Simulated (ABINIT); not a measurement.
Set up this calculation in ABINIT 10.8.3 (patched build), as the native input.

| Item | Value |
| --- | --- |
| Task | single point |
| Functional | PBEsol |
| Potentials or basis | PseudoDojo NC SR PBEsol v0.4.1 standard |
| Cutoff | 1143 eV |
| k mesh | 7 × 7 × 6 |
| Occupations | fermi-dirac, width 0.05 eV |
| Spin | no spin polarisation |

Crystal: TiP.

```
Ti P
1.0
     4.23391    0.00000    0.00000
    -2.11696    3.66667    0.00000
     0.00000    0.00000    4.87092
Ti P
2 2
Direct
  0.33613 0.66988 0.23484
  0.66454 0.33241 0.74728
  0.67269 0.34385 0.25306
  0.32375 0.66626 0.75241
```

The cell comes from a database or a generator and needn't be the stable form of this composition.

The cell isn't the ideal one: atoms moved at random, drawn with an rms of 0.05 Å.

These files were run (other wordings do the same):

run.abi

```
# Pseudopotentials
pp_dirpath "./"
pseudos "Ti.upf, P.upf"

# Structure
acell 4.2339101657 4.2339101656 4.870924 Angstrom
rprim
     1.0000000000     0.0000000000     0.0000000000
    -0.5000000000     0.8660254038     0.0000000000
     0.0000000000     0.0000000000     1.0000000000
ntypat 2
znucl 22 15
natom 4
typat 1 1 2 2
xred
     0.3361270000     0.6698800000     0.2348440000
     0.6645430000     0.3324100000     0.7472790000
     0.6726920000     0.3438490000     0.2530630000
     0.3237520000     0.6662610000     0.7524110000
chkprim 0
chksymtnons 0
tolsym 1.0e-6

# Plane-wave basis
ecut 1142.878222 eV

# k points
kptopt 1
ngkpt 7 7 6
nshiftk 1
shiftk 0.0 0.0 0.0

# Exchange and correlation
ixc -116133

# Bands and occupations
nband 21
occopt 3
tsmear 0.05 eV

# SCF cycle
nstep 100
tolvrs 1.0e-10

# Output
iomode 3
prtwf 0
prtden 0
prteig 0
prtebands 0
enunit 2
```

Potentials or basis: PseudoDojo NC SR PBEsol v0.4.1 standard.

Run with:

```sh
$ abinit run.abi > log 2>&1
```

Results of the run:

```json
{
 "Pressure": "-3.3 GPa",
 "Largest force": "1.063 eV/Å",
 "Band gap on the k mesh": "none (metal or under the smearing width)",
 "Valence electrons inside the program's atomic spheres": "Ti 9.55, 9.54; P 2.86, 2.87"
}
```

Run time: 29 min on 1 thread of Arm Neoverse V2 (shared host), peak memory 0.4 GiB.
